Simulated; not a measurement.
Zn3WN4: field gradients at two levels of theory

Cell: a computed structure from the Materials Project (it need not be an observed phase), taken as it stands.

```cif
data_Zn3WN4
_symmetry_space_group_name_H-M 'Pmn2_1'
_symmetry_Int_Tables_number 31
_cell_length_a 6.5230
_cell_length_b 5.6433
_cell_length_c 5.3221
_cell_angle_alpha 90.000
_cell_angle_beta 90.000
_cell_angle_gamma 90.000
loop_
_atom_site_label
_atom_site_type_symbol
_atom_site_symmetry_multiplicity
_atom_site_Wyckoff_symbol
_atom_site_fract_x
_atom_site_fract_y
_atom_site_fract_z
Zn1 Zn 4 b 0.2514 0.8325 0.7307
Zn5 Zn 2 a 0.0000 0.3332 0.7297
W W 2 a 0.0000 0.6702 0.2293
N9 N 4 b 0.7629 0.8268 0.1132
N13 N 2 a 0.0000 0.3565 0.1127
N15 N 2 a 0.0000 0.6711 0.5798
```

One atom of each set is listed.

First run. Computed with an electronic-structure code: DFT, PBE, plane waves and PAW, scalar-relativistic, 420 eV cutoff, Γ-centred 5×5×5 k-points, Fermi–Dirac smearing 0.02 eV.

```tsv
site	V_zz (10²¹ V/m²)	η
Zn1	1.30	0.64
Zn5	2.02	0.76
W	2.51	0.15
N9	-1.52	0.11
N13	-1.46	0.20
N15	-1.55	0.07
```

Second run. The same atoms and settings, except that the functional is r2SCAN and the cutoff is 500 eV.

**Question.** Given the first result, estimate the second.

**Answer.** 

```json
{"site": "Zn1", "V_zz": "1.32", "η": "0.66", "change of V_zz": "+0.02"}
{"site": "Zn5", "V_zz": "2.06", "η": "0.77", "change of V_zz": "+0.04"}
{"site": "W", "V_zz": "2.62", "η": "0.24", "change of V_zz": "+0.11"}
{"site": "N9", "V_zz": "-1.38", "η": "0.11", "change of V_zz": "+0.14"}
{"site": "N13", "V_zz": "-1.33", "η": "0.24", "change of V_zz": "+0.13"}
{"site": "N15", "V_zz": "-1.40", "η": "0.11", "change of V_zz": "+0.15"}
```

The largest change of V_zz is on N15, from -1.55 to -1.40. In per cent, |V_zz| changes by +1 to +2 on Zn, +4 on W, -10 to -9 on N (all sites that start above 0.5).

Without spin–orbit coupling the gradients at and beside W can be off by some per cent, at some sites by more.
For the second run: With these PAW files V_zz is typically within 2 to 3 % of all-electron values, but misses above 10 % occur on Zn.

Cost: of two timed runs behind this (inputs of 16 atoms), the shorter took 85 s of wall time and the longer 2.8 min, on one thread of Arm Neoverse V1. Launch command: `dft run input.yaml --threads 1 --pin off --max-ram 2560MiB --backend cpu --events-out ev --progress --plain --runs-dir out`. The hosts were shared with other jobs. The program was a development build.
